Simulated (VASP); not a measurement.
A run of VASP 6.6.1 is set up as follows.

File INCAR:

```
SYSTEM = Ge2Pt
PREC = Accurate
ENCUT = 520
EDIFF = 1E-6
ISMEAR = 0
SIGMA = 0.1
LREAL = .False.
LASPH = .True.
NELM = 120
ALGO = Normal
ISIF = 3
LWAVE = .False.
LCHARG = .False.
GGA = PE
IBRION = 2
NSW = 90
EDIFFG = -0.01
```

The input KPOINTS:

```
Automatic mesh
0
Gamma
  5 5 10
  0 0 0
```

The input POSCAR:

```
Ge2Pt
1.0
    5.7790000000      0.0000000000      0.0000000000
    0.0000000000      6.1970000000      0.0000000000
    0.0000000000      0.0000000000      2.9140000000
Ge Pt
4 2
Direct
    0.1700000000      0.6250000000      0.0000000000
    0.8300000000      0.3750000000      0.0000000000
    0.3300000000      0.1250000000      0.5000000000
    0.6700000000      0.8750000000      0.5000000000
    0.0000000000      0.0000000000      0.0000000000
    0.5000000000      0.5000000000      0.5000000000
```

Potentials or basis: VASP PAW PBE potentials, release 64 (Ge_d, Pt).

Command:

```sh
$ cat potpaw_PBE.64/Ge_d/POTCAR potpaw_PBE.64/Pt/POTCAR > POTCAR
$ mpirun -np 1 vasp_std > vasp.out
```

Problem. What does it give for the relaxed volume?

Solution. 18.29 Å³/atom.

Problem. What does it give for the band gap on the k mesh?

Solution. None (metal or under the smearing width).

Problem. Predict the relaxed cell.

Solution. a = 5.803 Å, b = 6.280 Å, c = 3.011 Å, α = 90.00°, β = 90.00°, γ = 90.00°.

Forces in eV/Å, atoms in the order of the input:
```
Ge  -0.002  0.004  0.000
Ge   0.002 -0.004  0.000
Ge   0.002  0.004  0.000
Ge  -0.002 -0.004  0.000
Pt   0.000  0.000  0.000
Pt   0.000  0.000  0.000
```

The run has no spin-orbit coupling, so splittings on Pt are missing. PBE usually gives volumes a little too large and moduli too small.

The PBE cell relaxation behind this (6 atoms in its input) took 11 min of wall time on one MPI rank of Intel Xeon 6975P-C (Granite Rapids). The host was shared with other jobs, which can slow a run.
